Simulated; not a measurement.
A relaxation computed with an electronic-structure code, from input to last step.

```yaml
crystal:
  lattice:
    - [5.6940005849, 0.0, 0.0]
    - [-2.8470002925, 4.9311491557, 0.0]
    - [0.0, 0.0, 4.555]
  atoms:
    - { symbol: V, position: [0.833, 0.666, 0.25] }
    - { symbol: V, position: [0.167, 0.833, 0.75] }
    - { symbol: V, position: [0.334, 0.167, 0.25] }
    - { symbol: V, position: [0.167, 0.334, 0.75] }
    - { symbol: V, position: [0.833, 0.167, 0.25] }
    - { symbol: V, position: [0.666, 0.833, 0.75] }
    - { symbol: Sn, position: [0.3333333333, 0.6666666667, 0.25] }
    - { symbol: Sn, position: [0.6666666667, 0.3333333333, 0.75] }
basis:
  ecutwfc: 420
kpoints:
  mp_grid: { grid: [6, 6, 4] }
hamiltonian:
  xc: pbe
scf:
  occupations: { method: gaussian, width: 0.1 }
  lower_state_search: "off"
output:
  forces: true
  stress: true
  eigenvalues: true
relax:
  adjacent_minimum: "off"
  f_tol: 0.04
  max_steps: 70
  cell: { stress_tol: 0.4 }
```

```bash
dft run input.yaml --threads 1 --pin off --max-ram 2560MiB --backend cpu --events-out ev --progress --plain --runs-dir out
```

Computed with DFT PBE, scalar-relativistic, plane waves, PAW.

Of 5 frames 5 are shown, positions in Å and forces in eV/Å; the SCF threshold varies from step to step. Steps run on the plane waves of an earlier cell, with a Pulay correction in the pressure. The basis is chosen afresh for the last frame, the zero of the energies, and at times for earlier ones too; energy and pressure step there, also at an unchanged geometry.

```xyz
8
Lattice="5.6940 0.0000 0.0000 -2.8470 4.9311 0.0000 0.0000 0.0000 4.5550" Properties=species:S:1:pos:R:3:forces:R:3 pbc="T T T" step=1 free_energy_over_end_meV_per_atom=102.19 pressure_GPa=-5.43
V     2.8470    3.2841    1.1387    0.0000    1.2782    0.0000
V    -1.4207    4.1076    3.4162   -1.1070    0.6391    0.0000
V     1.4263    0.8235    1.1387   -1.1070   -0.6391    0.0000
V     0.0000    1.6470    3.4162    0.0000   -1.2782    0.0000
V     4.2677    0.8235    1.1387    1.1070   -0.6391    0.0000
V     1.4207    4.1076    3.4162    1.1070    0.6391    0.0000
Sn    0.0000    3.2874    1.1387    0.0000    0.0000    0.0000
Sn    2.8470    1.6437    3.4162    0.0000    0.0000    0.0000
8
Lattice="5.4585 0.0000 0.0000 -2.7293 4.7272 0.0000 0.0000 0.0000 4.5499" Properties=species:S:1:pos:R:3:forces:R:3 pbc="T T T" step=2 free_energy_over_end_meV_per_atom=36.61 pressure_GPa=10.61
V     2.7293    3.3014    1.1375    0.0000   -0.1740    0.0000
V    -1.4945    4.0143    3.4124    0.1507   -0.0870    0.0000
V     1.2348    0.7129    1.1375    0.1507    0.0870    0.0000
V     0.0000    1.4258    3.4124    0.0000    0.1740    0.0000
V     4.2237    0.7129    1.1375   -0.1507    0.0870    0.0000
V     1.4945    4.0143    3.4124   -0.1507   -0.0870    0.0000
Sn    0.0000    3.1515    1.1375    0.0000    0.0000    0.0000
Sn    2.7293    1.5757    3.4124    0.0000    0.0000    0.0000
8
Lattice="5.6622 0.0000 0.0000 -2.8311 4.9036 0.0000 0.0000 0.0000 4.5704" Properties=species:S:1:pos:R:3:forces:R:3 pbc="T T T" step=3 free_energy_over_end_meV_per_atom=1.56 pressure_GPa=-2.07
V     2.8311    3.4413    1.1426    0.0000    0.0778    0.0000
V    -1.5647    4.1725    3.4278   -0.0674    0.0389    0.0000
V     1.2664    0.7311    1.1426   -0.0674   -0.0389    0.0000
V     0.0000    1.4623    3.4278    0.0000   -0.0778    0.0000
V     4.3958    0.7311    1.1426    0.0674   -0.0389    0.0000
V     1.5647    4.1725    3.4278    0.0674    0.0389    0.0000
Sn    0.0000    3.2691    1.1426    0.0000    0.0000    0.0000
Sn    2.8311    1.6345    3.4278    0.0000    0.0000    0.0000
8
Lattice="5.6556 0.0000 0.0000 -2.8278 4.8979 0.0000 0.0000 0.0000 4.5254" Properties=species:S:1:pos:R:3:forces:R:3 pbc="T T T" step=4 free_energy_over_end_meV_per_atom=-0.15 pressure_GPa=-0.01
V     2.8278    3.4428    1.1314    0.0000   -0.0298    0.0000
V    -1.5676    4.1703    3.3941    0.0258   -0.0149    0.0000
V     1.2602    0.7276    1.1314    0.0258    0.0149    0.0000
V     0.0000    1.4551    3.3941    0.0000    0.0298    0.0000
V     4.3954    0.7276    1.1314   -0.0258    0.0149    0.0000
V     1.5676    4.1703    3.3941   -0.0258   -0.0149    0.0000
Sn    0.0000    3.2653    1.1314    0.0000    0.0000    0.0000
Sn    2.8278    1.6326    3.3941    0.0000    0.0000    0.0000
8
Lattice="5.6556 0.0000 0.0000 -2.8278 4.8979 0.0000 0.0000 0.0000 4.5254" Properties=species:S:1:pos:R:3:forces:R:3 pbc="T T T" step=5 free_energy_over_end_meV_per_atom=0.00 pressure_GPa=-0.01
V     2.8278    3.4428    1.1314    0.0000   -0.0300    0.0000
V    -1.5676    4.1703    3.3941    0.0260   -0.0150    0.0000
V     1.2602    0.7276    1.1314    0.0260    0.0150    0.0000
V     0.0000    1.4551    3.3941    0.0000    0.0300    0.0000
V     4.3954    0.7276    1.1314   -0.0260    0.0150    0.0000
V     1.5676    4.1703    3.3941   -0.0260   -0.0150    0.0000
Sn    0.0000    3.2653    1.1314    0.0000    0.0000    0.0000
Sn    2.8278    1.6326    3.3941    0.0000    0.0000    0.0000
```

It took 64 s on 1 thread of Arm Neoverse V2, with other jobs on the host, peak memory 0.48 GiB.

The k mesh is coarse.